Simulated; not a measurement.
**Al2O3: Al-27 nuclear quadrupole resonance**

Cell: a Materials Project structure (computed, not necessarily an observed phase), taken as it stands.

Space group P2_1/m (No. 11); a = 7.1144, b = 2.9137, c = 13.8423 Å, β = 102.88°.

```csv
site,Wyckoff,site symmetry,x,y,z
Al1,2e,m,0.1739,0.7500,0.0278
Al2,2e,m,0.5617,0.7500,0.1127
Al3,2e,m,0.1976,0.2500,0.2127
Al4,2e,m,0.8132,0.2500,0.2976
Al5,2e,m,0.5333,0.7500,0.4123
Al6,2e,m,0.1513,0.7500,0.3976
O13,2e,m,0.3421,0.2500,0.0021
O14,2e,m,0.6853,0.2500,0.1678
O15,2e,m,0.0410,0.2500,0.0777
O16,2e,m,0.3330,0.7500,0.1603
O17,2e,m,0.6949,0.7500,0.3298
O18,2e,m,0.0546,0.7500,0.2568
O19,2e,m,0.3578,0.2500,0.3450
O20,2e,m,0.0133,0.2500,0.4068
O21,2e,m,0.6461,0.2500,0.4956
```

One atom of each set is listed.

All values are calculated (DFT, PBE, plane waves and PAW, scalar-relativistic, 420 eV cutoff, Γ-centred 4×8×2 k-points, Fermi–Dirac smearing 0.02 eV), not measured.

Al-27: I = 5/2, Q = 146.6 mb (year-2017 value). Static lattice, zero field.

Q: At which frequencies do the Al-27 NQR lines lie?

A: For I = 5/2 and η = 0 the lines are 3|C_Q|/20 and twice that; η pulls their ratio below 2. At large η the states mix, and weaker lines appear at sums of the main ones; lines under 5 % of the strongest are left out.

```json
{"site": "Al1", "atoms": "2", "V_zz (10²¹ V/m²)": "1.28", "C_Q (MHz)": "4.55", "η": "0.96", "line frequencies (MHz)": "1.17, 1.21, 2.38"}
{"site": "Al2", "atoms": "2", "V_zz (10²¹ V/m²)": "2.53", "C_Q (MHz)": "8.96", "η": "0.01", "line frequencies (MHz)": "1.34, 2.69"}
{"site": "Al3", "atoms": "2", "V_zz (10²¹ V/m²)": "0.68", "C_Q (MHz)": "2.40", "η": "0.55", "line frequencies (MHz)": "0.462, 0.683"}
{"site": "Al4", "atoms": "2", "V_zz (10²¹ V/m²)": "3.37", "C_Q (MHz)": "12.0", "η": "0.72", "line frequencies (MHz)": "2.60, 3.31, 5.92"}
{"site": "Al5", "atoms": "2", "V_zz (10²¹ V/m²)": "-1.76", "C_Q (MHz)": "-6.23", "η": "0.35", "line frequencies (MHz)": "1.05, 1.83"}
{"site": "Al6", "atoms": "2", "V_zz (10²¹ V/m²)": "3.06", "C_Q (MHz)": "10.9", "η": "0.17", "line frequencies (MHz)": "1.68, 3.24"}
```

At Al5 V_zz points along its shortest bond, to O (within 2°).

Run time: a run of the calculation behind this (30 atoms in its input) needed 38 s of wall time on one thread of AMD EPYC 9R45 (Zen 5). Command: `dft run input.yaml --threads 1 --pin off --max-ram 2560MiB --backend cpu --events-out ev --progress --plain --runs-dir out`. The host was shared with other jobs. The program was a development build.
